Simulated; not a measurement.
**KYS2: an axial (c/a) deformation path**

The task here is to estimate one member of a computed series from the others.

Method: DFT PBEsol, scalar-relativistic, plane waves, PAW.

**The starting structure**

It takes space group R-3m (No. 166, trigonal). Conventional cell: a = 4.022 Å, b = 4.022 Å, c = 21.884 Å, α = 90.00°, β = 90.00°, γ = 120.00°. K (site symmetry -3m) has 6 S at 3.17 Å as nearest neighbours. Around Y (site symmetry -3m) lie 6 S at 2.76 Å. S (site symmetry 3m) is surrounded by 3 Y at 2.76 Å and 3 K at 3.17 Å.

Structure file:

```cif
data_structure
_symmetry_space_group_name_H-M 'P 1'
_symmetry_Int_Tables_number 1
_cell_length_a 7.6553
_cell_length_b 7.6553
_cell_length_c 7.6553
_cell_angle_alpha 30.457
_cell_angle_beta 30.457
_cell_angle_gamma 30.457
_cell_volume 102.17
loop_
_atom_site_label
_atom_site_type_symbol
_atom_site_fract_x
_atom_site_fract_y
_atom_site_fract_z
_atom_site_occupancy
K1 K 0.00000 0.00000 0.00000 1
Y1 Y 0.50000 0.50000 0.50000 1
S1 S 0.23444 0.23444 0.23444 1
S2 S 0.76556 0.76556 0.76556 1
```

The cell is taken as given, not relaxed at this level.

Set-up of the first run:

At fixed volume and fractional coordinates, lengths along (0.000, 0.000, 1.000) are scaled against those across it; ρ is that ratio over its starting value.

Input file input.yaml:

```yaml
crystal:
  lattice:
    - [2.1227361007, 1.2255622592, 6.545632226]
    - [-2.1227361007, 1.2255622592, 6.545632226]
    - [0.0, -2.4511245183, 6.545632226]
  atoms:
    - { symbol: K, position: [0.0, 0.0, 0.0] }
    - { symbol: "Y", position: [0.5, 0.5, 0.5] }
    - { symbol: S, position: [0.23444, 0.23444, 0.23444] }
    - { symbol: S, position: [0.76556, 0.76556, 0.76556] }
basis:
  ecutwfc: 420
kpoints:
  mp_grid: { grid: [9, 9, 9] }
hamiltonian:
  xc: pbesol
scf:
  occupations: { method: gaussian, width: 0.05 }
output:
  forces: true
  stress: true
  eigenvalues: true
```

Launch:

```bash
> dft run input.yaml --threads 1 --pin off --max-ram 1228MiB --backend cpu --events-out ev --progress --plain --runs-dir out
```

Steps of the session up to this table: At ρ = 0.850; ρ = 1.200; Point ρ = 0.920; At ρ = 1.100; Point ρ = 0.960; Point ρ = 1.050; At ρ = 0.800; ρ = 1.300.

One table of the session follows, with a row left open; its other results are not shown here.

The scan, with free energies counted from the undisturbed cell:

| ρ | ΔE (meV/atom) | pressure (GPa) | gap on the mesh (eV) |
| --- | --- | --- | --- |
| 0.800 | 124.5 | -2.3 | 2.07 |
| 0.850 | 70.9 | -1.9 | 2.19 |
| 0.920 | 20.5 | -1.4 | 2.36 |
| 0.960 | 5.3 | -1.2 | 2.32 |
| 1.000 | 0.0 | -1.1 | 2.23 |
| 1.050 | 7.2 | -1.0 | 2.10 |
| 1.100 | ? | ? | ? |
| 1.200 | 117.5 | -1.0 | 1.52 |
| 1.300 | 259.5 | -1.1 | 0.90 |

Q: Estimate the row for ρ = 1.100 from the others.

Worked estimate for «ΔE (meV/atom)». A straight line through the neighbours (1.050, 7.2) and (1.200, 117.5) gives 7.2 + (117.5 − 7.2) × (1.100 − 1.050) / (1.200 − 1.050) = 44.0; a parabola fitted to 4 rows on both sides gives 30.3.

The run gave: ΔE (meV/atom): 29.6; pressure (GPa): -1.0; gap on the mesh (eV): 1.93. In «ΔE (meV/atom)» the line misses by +14.4 and the parabola by +0.7.

Cost: 8 of the runs behind this (PBEsol single point; inputs of 4 atoms) needed 4.5 to 5.8 s of wall time each (median 4.7 s), on one thread (processor not recorded). The program was a development build.
